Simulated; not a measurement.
# SCF log, KCoF₃

System: KCoF₃, a measured crystal structure (space group Pm-3m); the cell holds 5 atoms. Source: COD entry 2310428; it may be a high-temperature, high-pressure or metastable form.

All numbers below come from DFT, LDA+U, PAW, plane waves, scalar-relativistic.

Input:

```yaml
crystal:
  lattice:
    - [4.071, 0.0, 0.0]
    - [0.0, 4.071, 0.0]
    - [0.0, 0.0, 4.071]
  atoms:
    - { symbol: K, position: [0.0, 0.0, 0.0] }
    - { symbol: F, position: [0.0, 0.5, 0.5] }
    - { symbol: F, position: [0.5, 0.0, 0.5] }
    - { symbol: F, position: [0.5, 0.5, 0.0] }
    - { symbol: Co, position: [0.5, 0.5, 0.5], spin: 3.0 }
magnetization:
  spin_polarized: true
hamiltonian:
  xc: lda
  pseudopotentials: { kind: paw }
  hubbard: { sites: [{ species: Co, l: d, u_eff: 3.32 }] }
basis:
  ecutwfc: 420
kpoints:
  mp_grid: { grid: [1, 1, 1] }
scf:
  occupations: { method: fermi_dirac, width: 0.02 }
  lower_state_search: "off"
  algorithm: density_mixing
  max_iter: 70
  mixing: {}
output:
  forces: true
  stress: true
```

The run was started with:
```sh
dft run input.yaml --threads 2 --pin off --max-ram 5120MiB --backend cpu --events-out ev --progress --plain --runs-dir out
```

What the program printed (shortened):

```
K: projections on atomic orbitals take those of the free atom [Ne] 3s2 3p6 4s1, of charge +0.00 (hamiltonian.pseudopotentials.projection_atoms); the dataset's partial waves leave at most 2.3e-7 of an orbital's norm unspanned inside its sphere
F: projections on atomic orbitals take those of the free atom [He] 2s2 2p5, of charge +0.00 (hamiltonian.pseudopotentials.projection_atoms); the dataset's partial waves leave at most 1.6e-8 of an orbital's norm unspanned inside its sphere
Co: projections on atomic orbitals take those of the free atom [Ne] 3s2 3p6 3d7 4s2, of charge +0.00 (hamiltonian.pseudopotentials.projection_atoms); the dataset's partial waves leave at most 1.4e-6 of an orbital's norm unspanned inside its sphere
Pseudopotentials: kind: paw
Pseudopotential: K, paw, valence charge 9, recommended cutoff 420 eV (normal), K.paw
Pseudopotential: F, paw, valence charge 7, recommended cutoff 420 eV (normal), F.paw
Pseudopotential: Co, paw, valence charge 17, recommended cutoff 420 eV (normal), Co.paw
Functional definition: SPW92
Crystal: 5 atoms, lattice volume = 67.469 Å³
Basis set: ecut = 420 eV, 1357 PW (Γ)
Bands: 30, of which v1, the nominal top of the filled ones, is band 24 counted from 1 (23 counted from 0)
Symmetry: 48 space group operations
Space group: Pm-3m (ITA 221), of the structure as read, at distance tolerance 4.1e-5 Å
Magnetic group: BNS 221.92 (UNI 1594), of the structure as read, at distance tolerance 4.1e-5 Å
k-points: 1
Non-local potential: K, projectors of the file, l = 0: 3, l = 1: 2, l = 2: 2
Non-local potential: F, projectors of the file, l = 0: 2, l = 1: 2, l = 2: 1
Non-local potential: Co, projectors of the file, l = 0: 3, l = 1: 2, l = 2: 3, l = 3: 1
PAW frozen core: K, regenerated for the run's functional, and the local potential with it (the file was generated under x = pbe(κ = 0.804, μ = 0.2195149727645171), c = pbe(β = 0.06672455060314922))
PAW frozen core: F, regenerated for the run's functional, and the local potential with it (the file was generated under x = pbe(κ = 0.804, μ = 0.2195149727645171), c = pbe(β = 0.06672455060314922))
PAW frozen core: Co, regenerated for the run's functional, and the local potential with it (the file was generated under x = pbe(κ = 0.804, μ = 0.2195149727645171), c = pbe(β = 0.06672455060314922))
Initial density: superposition of atomic densities (chi_scale 0.1, normalization cell, long waves kept (reshape's long-wave potential 0.00 eV rms))
Starting moments: Σ|m| = 3 μB on 1 of 5 sites
Initial wavefunctions: pseudopotential atomic-orbital guess
Functional: x = slater, c = lda
SCF iter   1: F=—  HF=-8958.223099 eV  |F-HF|=—  |Δ(HF+E_count)|=         —  Δρ=4.34e-1 (↑1.27e-1 ↓4.34e-1)  dr2=1.62e2  dr2_m=1.71e1  M=1.415 μB ∫|m|=1.437 μB  β_m=0.30  ethr=3.10e-3  ⟨swp⟩=6.0  Hψ=255  notcnv=0
preconditioner: auto → Kerker (q_TF=auto, 2.569 Å⁻¹)  [metal: Δε(μ)=0.041 eV  Ē_g=13.009 eV  σ=0.020 eV  W_gap=0.47  n_scr=18 (ndim 8)  ℏωp=27.5 eV  f_vac=0.014  D(μ)=58.31/eV (n_scr^D=2204)]
spin=Collinear: Kerker preconditioning applied to the charge; magnetization (m = ρ↑ − ρ↓) channel mixes plain (no charge-response kernel on spin).
SCF iter   2: F=—  HF=-8939.500796 eV  |F-HF|=—  |Δ(HF+E_count)|=    1.87e1  Δρ=9.81e-2 (↑7.69e-2 ↓9.81e-2)  dr2=8.24e0  dr2_m=2.82e-1  M=3.000 μB ∫|m|=3.046 μB  β_m=0.30  ethr=3.10e-3  ⟨swp⟩=4.0  Hψ=162  notcnv=0  defer=2
preconditioner: auto → Resta (q_TF=auto, 2.569 Å⁻¹)  ε∞=5.3  [insulator: Δε(μ)=0.779 eV  Ē_g=13.262 eV  σ=0.020 eV  W_gap=0.67  n_scr=18 (ndim 8)  ℏωp=27.5 eV  f_vac=0.017  D(μ)=33.33/eV (n_scr^D=948)  ε∞_Penn≈5.3]
spin=Collinear: Resta preconditioning applied to the charge; magnetization (m = ρ↑ − ρ↓) channel mixes plain (no charge-response kernel on spin).
SCF iter   3: F=—  HF=-8937.924312 eV  |F-HF|=—  |Δ(HF+E_count)|=    1.58e0  Δρ=5.73e-2 (↑3.42e-2 ↓5.73e-2)  dr2=2.47e0  dr2_m=1.71e-1  M=3.000 μB ∫|m|=3.032 μB  β_m=0.30  ethr=3.10e-3  ⟨swp⟩=2.5  Hψ=135  notcnv=0  defer=3
Mixer restart at iter 3: flushing history
spin-set hold released at iteration 3 (the charge has settled, or the pull on large starting moments outlasts its swing): the magnetisation degrees of freedom join the quasi-Newton model from the next iteration; the mixer history was flushed
SCF iter   4: F=—  HF=-8937.846602 eV  |F-HF|=—  |Δ(HF+E_count)|=   7.77e-2  Δρ=3.28e-2 (↑1.50e-2 ↓3.28e-2)  dr2=7.85e-1  dr2_m=1.06e-1  M=3.000 μB ∫|m|=3.029 μB  β_m=0.48  ethr=3.10e-3  ⟨swp⟩=2.0  Hψ=99  notcnv=0  defer=3
SCF iter   5: F=—  HF=-8938.208948 eV  |F-HF|=—  |Δ(HF+E_count)|=   3.62e-1  Δρ=1.15e-2 (↑6.11e-3 ↓1.15e-2)  dr2=1.74e-1  dr2_m=1.12e-2  M=3.000 μB ∫|m|=3.030 μB  β_m=0.61  ethr=1.67e-3  ⟨swp⟩=3.0  Hψ=136  notcnv=0  defer=3
SCF iter   6: F=—  HF=-8938.222210 eV  |F-HF|=—  |Δ(HF+E_count)|=   1.33e-2  Δρ=2.38e-3 (↑2.38e-3 ↓2.37e-3)  dr2=2.16e-2  dr2_m=1.90e-4  M=3.000 μB ∫|m|=3.033 μB  β_m=0.80  ethr=3.71e-4  ⟨swp⟩=3.0  Hψ=118  notcnv=0  defer=3
SCF iter   7: F=—  HF=-8938.214490 eV  |F-HF|=—  |Δ(HF+E_count)|=   7.72e-3  Δρ=1.27e-3 (↑1.27e-3 ↓1.27e-3)  dr2=4.56e-3  dr2_m=5.03e-7  M=3.000 μB ∫|m|=3.033 μB  β_m=0.87  ethr=4.59e-5  ⟨swp⟩=3.0  Hψ=103  notcnv=0  defer=3
SCF iter   8: F=—  HF=-8938.213496 eV  |F-HF|=—  |Δ(HF+E_count)|=   9.94e-4  Δρ=9.26e-4 (↑9.26e-4 ↓8.78e-4)  dr2=1.40e-3  dr2_m=2.35e-6  M=3.000 μB ∫|m|=3.033 μB  β_m=0.89  ethr=9.71e-6  ⟨swp⟩=2.0  Hψ=112  notcnv=0  defer=3
SCF iter   9: F=—  HF=-8938.212933 eV  |F-HF|=—  |Δ(HF+E_count)|=   5.64e-4  Δρ=2.16e-4 (↑2.16e-4 ↓1.53e-4)  dr2=3.74e-5  dr2_m=1.01e-6  M=3.000 μB ∫|m|=3.033 μB  β_m=0.94  ethr=2.99e-6  ⟨swp⟩=2.0  Hψ=113  notcnv=0  defer=3
SCF iter  10: F=—  HF=-8938.212921 eV  |F-HF|=—  |Δ(HF+E_count)|=   1.18e-5  Δρ=3.74e-5 (↑3.74e-5 ↓2.73e-5)  dr2=2.58e-6  dr2_m=3.91e-8  M=3.000 μB ∫|m|=3.033 μB  β_m=0.97  ethr=7.96e-8  ⟨swp⟩=2.0  Hψ=96  notcnv=0  defer=3
SCF iter  11: F=—  HF=-8938.212922 eV  |F-HF|=—  |Δ(HF+E_count)|=   1.58e-6  Δρ=7.07e-6 (↑7.07e-6 ↓5.73e-6)  dr2=1.14e-7  dr2_m=1.50e-9  M=3.000 μB ∫|m|=3.033 μB  β_m=0.99  ethr=5.48e-9  ⟨swp⟩=3.0  Hψ=111  notcnv=0  defer=3
SCF iter  12: F=-8938.212923 eV  HF=-8938.212923 eV  |F-HF|=1.06e-9  |Δ(HF+E_count)|=   1.57e-7  Δρ=1.31e-6 (↑1.31e-6 ↓1.20e-6)  dr2=5.04e-9  dr2_m=3.66e-11  M=3.000 μB ∫|m|=3.033 μB  ethr=2.13e-10  ⟨swp⟩=3.0  Hψ=163  notcnv=0
SCF 1 converged in 12 iterations: F = -8938.212923 eV  dr2 = 5.04e-9
  greatest PAW one-centre occupation: 1.003 electrons in one spin orbital (limit 2), on the Co atom at site 4 (counted from 0), in its partial waves of l = 1
SCF converged after 12 iterations
Magnetization: 3.0000 μB (25.0000 up, 22.0000 down)
Absolute magnetization: 3.0363 μB (∫|ρ↑−ρ↓|, with the PAW one-centre terms)
Spin contamination: 0.0049 ħ² per cell (⟨S²⟩ above its minimum at these occupations)
Per-site moments (μB) at R_I (Å): [(-0.0006, 1.1874), (0.0044, 0.8396), (0.0044, 0.8396), (0.0044, 0.8396), (2.7399, 0.8396)]
Free energy (F): -8938.212923 eV
Harris-Foulkes:  -8938.212923 eV  (|F-HF|=1.06e-9)
Internal energy: -8938.174732 eV  (E = F + TS)
E sigma→0 (E₀):  -8938.193827 eV
Entropy (-TS):   -0.038191 eV (-7.638 meV/atom)
Fermi energy:    4.025563 eV
--- Per-component energies (eV) ---
  E_band       = -623.208596
  E_kinetic    = 1309.214649
  E_local      = -6429.178397  (includes V_loc(G=0)·N_el)
  E_nonlocal   = 709.545150
  E_hartree    = 2585.835939
  E_xc         = -519.184352
  E_vxc        = -664.013835  (∫ρ·V_xc dr)
  E_hubbard    = 1.203915  (on-site DFT+U / exact-exchange correction)
  E_vhub       = -9.267727  (the Hubbard potential's part of the band-sum identity)
  E_paw        = -2754.914987  (= ΣΔE_a)
  E_vpaw       = -711.191133  (= ΣTr[D̂ρ^β])
  E_aug_tail   = 0.006683  (compensation charges beyond the density's cutoff)
  E_ewald      = -3841.718838
  E_core_change = 1.015506  (= ΣΔE_core)
  E_smearing   = -0.038191  (= −TS)
  E_closure    = 0.000000  (closes the sum)
  Σ components = -8938.212923   (vs F -8938.212923, Δ=0.00e0)
--- Forces (eV/Å), atoms counted from 1 ---
  atom   1  K     -0.00000000    -0.00000000     0.00000000
  atom   2  F     -0.00000000    -0.00000000     0.00000000
  atom   3  F      0.00000000     0.00000000     0.00000000
  atom   4  F      0.00000000     0.00000000     0.00000000
  atom   5  Co     0.00000000     0.00000000     0.00000000
  max |Σ_I F_I| component: 9.91e-26 eV/Å
--- Stress (GPa, compression-positive) ---
        0.769844       0.000000       0.000000
       -0.000000       0.769844       0.000000
       -0.000000       0.000000       0.769844
  P = ⅓ Tr σ = 0.7698 GPa (7.698 kbar)
```

A static U favours moments and orbital order; the result depends on U and need not be the measured state. With one magnetic atom in the cell its copies can only be parallel; orders in a larger cell may lie lower. Only one magnetic start was run, with no search, so the state need not be the lowest. One k-point is far from converged for this cell: the case tests the SCF and predicts nothing for the material.

One setting is poor on purpose (one k-point (Gamma), no switch to direct minimisation), so the numbers aren't properties of the material.

The run took 0.99 s on 2 threads of Arm Neoverse V2, with other jobs on the host, peak memory 0.28 GiB.
